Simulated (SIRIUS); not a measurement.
**MgTe under changes of volume**

One of the cells (26.386 Å³/atom); the others are scaled copies at fixed shape and fractional positions:

```
Te Mg
1.0
     4.21429    0.00000    0.00000
    -2.10715    3.64969    0.00000
     0.00000    0.00000    6.86211
Te Mg
2 2
Direct
  0.66667 0.33333 0.75000
  0.33333 0.66667 0.25000
  0.00000 0.00000 0.00000
  0.00000 0.00000 0.50000
```

The cell comes from a database or a generator and needn't be the stable form of this composition.

| Property | Result |
| --- | --- |
| Program | SIRIUS 7.12.0 |
| Functional | LDA |
| Potentials or basis | all-electron FP-LAPW |
| Cutoff | 158 eV |
| Basis | apw+lo standard |
| k mesh | 7 × 7 × 4 |
| Occupations | fermi-dirac, width 0.05 eV |
| Spin | no spin polarisation |

| volume (Å³/atom) | energy over the lowest point (meV/atom) | gap on the mesh (eV) |
| --- | --- | --- |
| 24.803 | 0.00 | 0.99 |
| 25.331 | 0.61 | 0.99 |
| 25.859 | 4.67 | 0.98 |
| 26.386 | 11.61 | 0.98 |
| 26.914 | 21.31 | 0.97 |
| 27.442 | 33.77 | 0.97 |
| 27.969 | ? | ? |

Task: What does the run at 27.969 Å³/atom give?

Result: Energy over the lowest point 48.22 meV/atom; gap on the mesh 0.96 eV.

Worked out: A Birch-Murnaghan fit of order 3 (a polynomial in V^(-2/3)) to the other rows has its minimum at 24.96 Å³/atom with B0 = V·E''(V) = 49 GPa (rough, since the energies scatter) at fixed shape and positions, which overstates the stiffness. It gives 48.52 meV/atom at 27.969 Å³/atom, against the run's 48.22. A straight line through the other rows of the gap, of slope -0.226 eV per unit of ln V, extrapolates to 0.96 eV, against the run's 0.96.

Energies are extrapolated to zero smearing.

Caveats: spin-orbit coupling is left out, which moves the levels of the heavy elements; an odd mesh through Γ misses points on the zone boundary, where band edges often lie.

Time and hardware: 7 timed runs behind this (LDA equation of state; inputs of 4 atoms) took 99 s to 1.9 min of wall time each (median 1.8 min), on one thread of Arm Neoverse V2. The hosts were shared with other jobs.
